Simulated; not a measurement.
**PbBrF: from a migration barrier to a jump rate**

Theory: DFT PBE+D3(BJ), scalar-relativistic, plane waves, PAW. The runs took a 420 eV cutoff, a Γ-centred 4×4×4 mesh and Gaussian smearing (0.05 eV). Spin–orbit coupling is left out, which matters for the heavy elements here. No spin polarisation.

In a supercell of 24 sites an atom of Br jumps into a neighbouring Br vacancy, a = 3.71 Å from site to site in the perfect crystal, with a cell charge of +1 (uniform background, no finite-size correction). A nudged elastic band with 3 inner images puts the highest image 0.650 eV above the start and 0.650 eV above the end. No image climbed, so the top of the path can lie higher. Take it as the barrier; the order of the saddle wasn't checked, and the cell is small.

Question: With an assumed attempt frequency of 10¹³ s⁻¹, how often does the jump happen, and how fast does the vacancy diffuse?

Answer: Transition-state theory gives Γ = ν exp(−E/k_BT), and one such jump direction contributes Γa²/6 to the vacancy's diffusion coefficient averaged over directions:

```csv
T (K),E/k_BT,Γ (1/s),Γa²/6 (cm²/s)
300,25.1,1.2 × 10^2,2.8 × 10^-14
600,12.6,3.5 × 10^7,8.0 × 10^-9
1000,7.5,5.3 × 10^9,1.2 × 10^-6
1500,5.0,6.6 × 10^10,1.5 × 10^-5
```

The rate reaches one jump a second at T = E/(k_B ln 10¹³) = 252 K. The number of equivalent jumps multiplies D if they link up through the crystal; a hop between two sites alone gives no long-range diffusion, which then waits on a higher barrier. In either case the atoms' own diffusion carries the vacancy concentration and a correlation factor besides. Rows above the melting point are formal, and so are rows where E/k_BT falls under about 3, since the theory needs rare jumps.

Question: How much does an error of 0.1 eV in the barrier matter?

Answer: It multiplies the rate by exp(0.1 eV/k_BT): 48 at 300 K and 3.2 at 1000 K, more than the usual doubt about ν at low temperature.

Cost: 1 run of about 41 core-minutes, on Intel Xeon Platinum 8375C (Ice Lake) (shared hosts).